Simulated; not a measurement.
# BaS: energy above lowest point and pressure against volume scale

All results are calculated. Free energy against uniform scaling of the volume at fixed shape and fractions; periodic cell, basis, potentials, k mesh and filling as listed.

The cell before it is scaled or strained (space group Fm-3m, No. 225):
```
BaS
1.0
      0.0000     3.1938     3.1938
      3.1938     0.0000     3.1938
      3.1938     3.1938     0.0000
Ba S
1 1
Direct
  0.00000 0.00000 0.00000
  0.50000 0.50000 0.50000
```

Settings of every row: functional PBEsol; dispersion none; potentials PAW; wave cutoff 500 eV; density cutoff 2000 eV; k mesh 6x6x6; k shift 0x0x0; occupations fixed; smearing width 0 eV; spin none.

Limits: no spin-orbit coupling, which can matter with elements this heavy.

| row | volume scale | V (Å³/atom) | energy above lowest point (meV/atom) | pressure (GPa) |
| --- | --- | --- | --- | --- |
| 1 | 0.88 | 28.669 | 50.8 | 5.94 |
| 2 | 0.92 | 29.972 | 14.8 | 3.02 |
| 3 | 0.96 | 31.275 | 0 | 0.7 |
| 4 | 1 | 32.578 | 2.1 | -1.15 |
| 5 | 1.04 | 33.881 | 17.7 | -2.63 |
| 6 | 1.08 | 35.184 | ? | ? |
| 7 | 1.12 | 36.487 | 78.9 | -4.74 |

Question: what energy above lowest point and pressure should row 6 give?

Worked fit of energy above lowest point. Take u = (V_r/V)^(2/3) − 1 with V_r = 31.927 Å³ an atom, which is twice the finite (Eulerian) strain; such expansions in the strain, on which the Birch-Murnaghan equation of state is built, carry the rest volume and the bulk modulus. The shown rows have u = 0.07439, 0.04303, 0.01385, -0.01337, -0.03883, -0.08516. Least squares give energy above lowest point = −0.82 − 82.9 × u + 10246 × u² + 2657 × u³ meV/atom; a parabola predicts inner rows, each left out in turn, worse (root mean square 0.43 against 0.019 meV/atom). All shown rows lie on it to the printed digit. Its lowest point lies at u = 0.0040, or V = 31.73 Å³ an atom, and the curvature there gives the bulk modulus at fixed shape and fractions, B = (4/9)(1 + u)² E″(u)/V = 46.5 GPa. The withheld row has u = -0.06271, so the fit gives −0.82 − 82.9 × (-0.06271) + 10246 × (-0.06271)² + 2657 × (-0.06271)³ = 44.0 meV/atom.

The calculation gave 44 meV/atom. The fit meets it to the printed digit.

Worked fit of pressure. Take u = (V_r/V)^(2/3) − 1 with V_r = 31.927 Å³ an atom, which is twice the finite (Eulerian) strain; such expansions in the strain, on which the Birch-Murnaghan equation of state is built, carry the rest volume and the bulk modulus. The shown rows have u = 0.07439, 0.04303, 0.01385, -0.01337, -0.03883, -0.08516. Least squares give pressure = −0.279 + 67.88 × u + 197.6 × u² + 184 × u³ GPa; a parabola predicts inner rows, each left out in turn, worse (root mean square 0.03 against 0.0042 GPa). All shown rows lie on it to the printed digit. The pressure vanishes at u = 0.0041, or V = 31.73 Å³ an atom, and there the bulk modulus at fixed shape and fractions is B = −V dP/dV = (2/3)(1 + u) dP/du = 46.5 GPa. The withheld row has u = -0.06271, so the fit gives −0.279 + 67.88 × (-0.06271) + 197.6 × (-0.06271)² + 184 × (-0.06271)³ = -3.80 GPa.

The calculation gave -3.8 GPa. The fit meets it to the printed digit.

Cost: 7 timed runs behind this (inputs of 2 atoms) took 0.88 to 0.98 s of wall time each (median 0.94 s), on one thread of Arm Neoverse V2. The hosts were shared, and the program was a development build.
